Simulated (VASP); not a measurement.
# AlAs (F-43m) in VASP: notebook

The runs below take AlAs through Born charges and dielectric tensor, optical spectrum, with LDA.

Program: VASP 6.6.1. These are calculated values, not measurements. Logs are shortened: lines on timing, memory, paths and dates and some standing lists are left out, and cuts for length are marked.

**Experimental background.**

From a printed reference work, textbook, for a bulk crystal of AlAs: high-frequency dielectric constant 8.16.

The runs below are set against these values where they give the same quantity.

### 1 Starting point

The structure is cubic, space group F-43m (No. 216). Conventional cell: a = 5.661 Å, b = 5.661 Å, c = 5.661 Å, α = 90.00°, β = 90.00°, γ = 90.00°. As (site symmetry -43m) is surrounded by 4 Al at 2.45 Å. Al (site symmetry -43m) is surrounded by 4 As at 2.45 Å.

### 2 Born charges and dielectric tensor, LDA

The input, INCAR:

```
ALGO = Normal
EDIFF = 1E-8
ENCUT = 520
GGA = CA
IBRION = 8
ISIF = 2
ISMEAR = 0
LASPH = T
LCHARG = F
LEPSILON = T
LREAL = F
LWAVE = F
NELM = 100
PREC = Accurate
SIGMA = 0.02
```

The input, KPOINTS:

```
k-points
0
Gamma
  8 8 8
```

The input, POSCAR:

```
AlAs
1.0
    0.0000000000      2.8304000000      2.8304000000
    2.8304000000      0.0000000000      2.8304000000
    2.8304000000      2.8304000000      0.0000000000
As Al
1 1
Direct
    0.7500000000      0.7500000000      0.7500000000
    0.0000000000      0.0000000000      0.0000000000
```

Potentials or basis: VASP PAW LDA potentials, release 64 (As, Al).

Command:

```console
cat potpaw_LDA.64/As/POTCAR potpaw_LDA.64/Al/POTCAR > POTCAR
mpirun -np 1 vasp_std > vasp.out
```

OUTCAR:

```text
EDIFF = 1E-8
   ENCUT = 520
   GGA = CA
   IBRION = 8
   ISIF = 2
   ISMEAR = 0
   LASPH = T
   LEPSILON = T
   LREAL = F
   NELM = 100
   PREC = Accurate

 ion  position               nearest neighbor table
   1  0.750  0.750  0.750-   2 2.45   2 2.45   2 2.45   2 2.45
   2  0.000  0.000  0.000-   1 2.45   1 2.45   1 2.45   1 2.45

  LATTYP: Found a face centered cubic cell.
 ALAT       =     5.6608000000

  Lattice vectors:

 A1 = (   0.0000000000,   2.8304000000,   2.8304000000)
 A2 = (   2.8304000000,   0.0000000000,   2.8304000000)
 A3 = (   2.8304000000,   2.8304000000,   0.0000000000)

Analysis of symmetry for initial positions (statically):
=====================================================================
 Subroutine PRICEL returns:
 Original cell was already a primitive cell.

 Routine SETGRP: Setting up the symmetry group for a
 face centered cubic supercell.

 Subroutine GETGRP returns: Found 24 space group operations
 (whereof 24 operations were pure point group operations)
 out of a pool of 48 trial point group operations.

The static configuration has the point symmetry T_d .

Analysis of symmetry for dynamics (positions and initial velocities):
=====================================================================
 Subroutine PRICEL returns:
 Original cell was already a primitive cell.

 Routine SETGRP: Setting up the symmetry group for a
 face centered cubic supercell.

 Subroutine GETGRP returns: Found 24 space group operations
 (whereof 24 operations were pure point group operations)
 out of a pool of 48 trial point group operations.

The dynamic configuration has the point symmetry T_d .

 Subroutine INISYM returns: Found 24 space group operations
 (whereof 24 operations are pure point group operations),
 and found     1 'primitive' translations

----------------------------------------------------------------------------------------

                                     Primitive cell
[... 497 lines left out ...]

 MACROSCOPIC STATIC DIELECTRIC TENSOR (including local field effects in DFT)
 ------------------------------------------------------
          10.123476    -0.000000     0.000000
          -0.000000    10.123476    -0.000000
          -0.000000     0.000000    10.123476
 ------------------------------------------------------

 PIEZOELECTRIC TENSOR (including local field effects)  for field in x, y, z        (e  Angst)
          XX          YY          ZZ          XY          YZ          ZX
  --------------------------------------------------------------------------------
  x     0.00000    -0.00000    -0.00000     0.00000     1.90325    -0.00000
  y     0.00000     0.00000     0.00000    -0.00000     0.00000     1.90325
  z     0.00000     0.00000     0.00000     1.90325     0.00000    -0.00000

 PIEZOELECTRIC TENSOR (including local field effects)  for field in x, y, z        (C/m^2)
          XX          YY          ZZ          XY          YZ          ZX
  --------------------------------------------------------------------------------
  x     0.00000    -0.00000    -0.00000     0.00000     0.67241    -0.00000
  y     0.00000     0.00000     0.00000    -0.00000     0.00000     0.67241
  z     0.00000     0.00000     0.00000     0.67241     0.00000    -0.00000

 BORN EFFECTIVE CHARGES (including local field effects) (in |e|, cummulative output)
 ---------------------------------------------------------------------------------
 ion    1
    1    -2.16803     0.00000     0.00000
    2     0.00000    -2.16803     0.00000
    3     0.00000     0.00000    -2.16803
 ion    2
    1     2.16803     0.00000     0.00000
    2     0.00000     2.16803     0.00000
    3     0.00000     0.00000     2.16803

 INTERNAL STRAIN TENSOR FOR ION    2 for displacements in x,y,z  (eV/Angst):
          X           Y           Z          XY          YZ          ZX
  --------------------------------------------------------------------------------
  x     0.00000    -0.00000    -0.00000     0.00000    -7.36513     0.00000
  y    -0.00000     0.00000    -0.00000     0.00000     0.00000    -7.36513
  z    -0.00000    -0.00000     0.00000    -7.36513     0.00000     0.00000

 SECOND DERIVATIVES (NOT SYMMETRIZED)
 ------------------------------------
               1X          1Y          1Z          2X          2Y          2Z
  1X    -9.134115    0.000000    0.000000    9.134115    0.000000    0.000000
  1Y     0.000000   -9.134115    0.000000    0.000000    9.134115    0.000000
  1Z     0.000000    0.000000   -9.134115    0.000000    0.000000    9.134115
  2X     9.136700    0.000000    0.000000   -9.136700    0.000000    0.000000
  2Y     0.000000    9.136700    0.000000    0.000000   -9.136700    0.000000
  2Z     0.000000    0.000000    9.136700    0.000000    0.000000   -9.136700

 Eigenvectors and eigenvalues of the dynamical matrix
 ----------------------------------------------------

   1 f  =   10.609354 THz    66.660534 2PiTHz  353.889942 cm-1    43.876741 meV
             X         Y         Z           dx          dy          dz
      4.245600  4.245600  4.245600    -0.514506    0.000000    0.000000
      0.000000  0.000000  0.000000     0.857487    0.000000    0.000000
[... 21 lines left out ...]
   6 f/i=    0.000662 THz     0.004161 2PiTHz    0.022092 cm-1     0.002739 meV
             X         Y         Z           dx          dy          dz
      4.245600  4.245600  4.245600     0.000000    0.000000    0.857487
      0.000000  0.000000  0.000000     0.000000    0.000000    0.514506

--------------------------------------------------------------------------------------------------------

 MACROSCOPIC STATIC DIELECTRIC TENSOR IONIC CONTRIBUTION
 ------------------------------------------------------
           2.053036     0.000000     0.000000
           0.000000     2.053036     0.000000
           0.000000     0.000000     2.053036
 ------------------------------------------------------

 ELASTIC MODULI CONTR FROM IONIC RELAXATION (kBar)
 Direction    XX          YY          ZZ          XY          YZ          ZX
 --------------------------------------------------------------------------------
 XX          -0.0000      0.0000      0.0000     -0.0000      0.0000     -0.0000
 YY           0.0000     -0.0000     -0.0000     -0.0000     -0.0000      0.0000
 ZZ           0.0000     -0.0000     -0.0000      0.0000     -0.0000     -0.0000
 XY          -0.0000     -0.0000      0.0000   -212.4169      0.0000      0.0000
 YZ           0.0000     -0.0000     -0.0000      0.0000   -212.4169      0.0000
 ZX          -0.0000      0.0000     -0.0000      0.0000      0.0000   -212.4169
 --------------------------------------------------------------------------------

 PIEZOELECTRIC TENSOR IONIC CONTR  for field in x, y, z        (C/m^2)
          XX          YY          ZZ          XY          YZ          ZX
  --------------------------------------------------------------------------------
  x     0.00000    -0.00000    -0.00000     0.00000    -0.62139     0.00000
  y    -0.00000     0.00000    -0.00000     0.00000     0.00000    -0.62139
  z    -0.00000    -0.00000     0.00000    -0.62139     0.00000     0.00000
```

OSZICAR:

```text
N       E                     dE             d eps       ncg     rms          rms(c)
DAV:   1     0.133743711137E+02    0.13374E+02   -0.31398E+03   472   0.748E+02
DAV:   2    -0.101877604318E+02   -0.23562E+02   -0.22905E+02   624   0.909E+01
DAV:   3    -0.108255984160E+02   -0.63784E+00   -0.63784E+00   560   0.195E+01
[... 12 lines left out ...]
RMM:   5    -0.579984375476E-02    0.80245E-05   -0.18835E-06  2618   0.374E-03    0.669E-04
RMM:   6    -0.579705679810E-02    0.27870E-05   -0.54573E-07  2559   0.111E-03    0.222E-04
RMM:   7    -0.579667902556E-02    0.37777E-06   -0.74285E-08  2599   0.287E-04    0.408E-05
RMM:   8    -0.579663638595E-02    0.42640E-07    0.12032E-08  2652   0.502E-05    0.169E-05
RMM:   9    -0.579664695088E-02   -0.10565E-07    0.16042E-08  2634   0.191E-05    0.246E-06
RMM:  10    -0.579664169870E-02    0.52522E-08   -0.35494E-09  2636   0.493E-06    0.903E-07
 Linear response finished
```

stdout:

```text
POSCAR found type information on POSCAR AsAl
 POSCAR found :  2 types and       2 ions
 scaLAPACK will be used
 LDA part: xc-table for (Slater(with rela. corr.)+CA(PZ))
 , standard interpolation
 POSCAR, INCAR and KPOINTS ok, starting setup
 FFT: planning ... GRIDC
 FFT: planning ... GRID_SOFT
 FFT: planning ... GRID
 WAVECAR not read
 entering main loop
[... 23 lines left out ...]
  Direction:   3
 dielectric tensor                  component  3 :     2.346     2.215    10.123
 Linear response DOF=           2
 Linear response progress:
 first order change of Fermi-energy   0.25864E-03
 force on displaced ion       1 direction 1 :  -9.134  -0.000  -0.000
 Born effective charge ion    1 direction 1 :  -2.214   0.000   0.000
 Linear response progress:
 first order change of Fermi-energy   0.56148E-05
 force on displaced ion       2 direction 1 :  -9.137   0.000   0.000
 Born effective charge ion    2 direction 1 :   2.117   0.000   0.000
 Born effective charges drift removed
 Linear response finished
```

It took 1.7 min on 1 thread of Intel Xeon 6975P-C (Granite Rapids), shared host; peak memory 0.23 GiB.

Results:

| Quantity | Value |
| --- | --- |
| Band gap on the k mesh | 1.34 eV, indirect (least direct gap 1.88 eV) |
| Electronic dielectric tensor (diagonal) | 10.12 |
| Born charges (mean of the diagonal) | As -2.17; Al +2.17 e |
| Highest phonon frequency at Γ, LO-TO splitting left out | 354 cm⁻¹ |

Levels at points of the mesh, in eV from the valence-band top:
| k point | band 1 | band 2 | band 3 | band 4 | band 5 | band 6 | band 7 | band 8 |
| --- | --- | --- | --- | --- | --- | --- | --- | --- |
| (0.00, 0.00, 0.00) | -11.89 | 0.00 | 0.00 | 0.00 | 1.88 | 4.25 | 4.25 | 4.25 |
| (0.50, 0.00, 0.00) | -10.48 | -5.60 | -0.82 | -0.82 | 2.02 | 4.64 | 4.64 | 7.58 |
| (0.50, 0.50, 0.00) | -9.93 | -5.45 | -2.18 | -2.18 | 1.34 | 2.20 | 10.20 | 10.20 |

Phonon frequencies in cm⁻¹ (negative: imaginary):
```csv
q point,frequencies
"(0.000, 0.000, 0.000)",0 0 0 354 354 354
```

Electronic dielectric tensor:
```
10.12  0.00  0.00
 0.00 10.12  0.00
 0.00  0.00 10.12
```

Born effective charge tensors (e):
atom 1, As
```
-2.17  0.00  0.00
 0.00 -2.17  0.00
 0.00  0.00 -2.17
```
atom 2, Al
```
2.17 0.00 0.00
0.00 2.17 0.00
0.00 0.00 2.17
```

[end of part 1 of 2]
